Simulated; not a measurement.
# AlN: Na interstitial

Computed with DFT PBE, scalar-relativistic, plane waves, PAW. Run with 420 eV cutoff, 2×2×2 k-mesh, shifted by half a step, Gaussian smearing of 0.01 eV, collinear spin in charge 0 alone.

Host crystal, relaxed:

```
Al N
1.0
     3.13021    0.00000    0.00000
    -1.56510    2.71084    0.00000
     0.00000    0.00000    5.01804
Al N
2 2
Direct
  0.66667 0.33333 0.49923
  0.33333 0.66667 0.99923
  0.66667 0.33333 0.88077
  0.33333 0.66667 0.38077
```

Supercell of 48 atoms, rows in host cell vectors: 0 -2 1; 2 2 1; -2 0 1. Atoms relax at the host's cell, keeping the symmetry that the supercell leaves at the site. The cell is small, so energies carry finite-size errors of tenths of an eV. The host's Kohn–Sham gap is 4.03 eV. Atoms are taken from and returned to the elements' standard states. Charged cells are corrected for image charges with the computed static dielectric tensor (mean 8.8) and aligned with the host's potential at far atoms (alignment terms reach 0.23 eV). No band-filling term is added, and the Fermi level counts from the host's valence band top.

Defect: Na interstitial set at (0.000, 0.000, 0.458) of the host cell. In charges +1, 0 some atom moved by up to 1.1 Å, so the relaxed defect can differ in kind from the start. Before relaxation its nearest neighbours are 3 Al at 1.82 Å, 3 N at 1.85 Å.

| charge | E_f at the valence band top (eV) | over the neutral state (eV) | moment (μB) | largest move (Å) | atoms near the site |
| --- | --- | --- | --- | --- | --- |
| +1 | 2.77 | -4.60 | 0.00 | 1.06 | 3 N at 2.10 Å, 3 Al at 2.22 Å, 3 N at 2.31 Å |
| 0 | 7.38 | 0.00 | 0.50 | 1.05 | 3 N at 2.11 Å, 3 Al at 2.23 Å, 3 N at 2.30 Å |

Among the charges computed the stable one is +1 at the valence band top and stays so across the gap. In charge 0 the extra carrier would gain by moving to a band edge of the host, so it isn't bound in the gap. Other sites of the defect weren't tried. Fractional moments come from partly filled bands of the small cell.

Time and hardware: 6 of the runs behind this took 1.9 s to 2.3 min of wall time each (median 3.9 s), on 1 to 4 threads of Arm Neoverse V2 (where recorded). Of these: PBE single point (48 atoms), 3.9 s on 4 threads; PBE relaxation (2 runs, 49 atoms), 27 s to 2.3 min each on 4 threads. Launch command of the longest: `dft run input.yaml --threads 4 --pin off --max-ram 6144MiB --backend cpu --events-out ev --progress --plain --runs-dir out`. The times give a sense of scale, and aren't a controlled comparison. Some machines were shared, so the times are rough. The program was a development build.
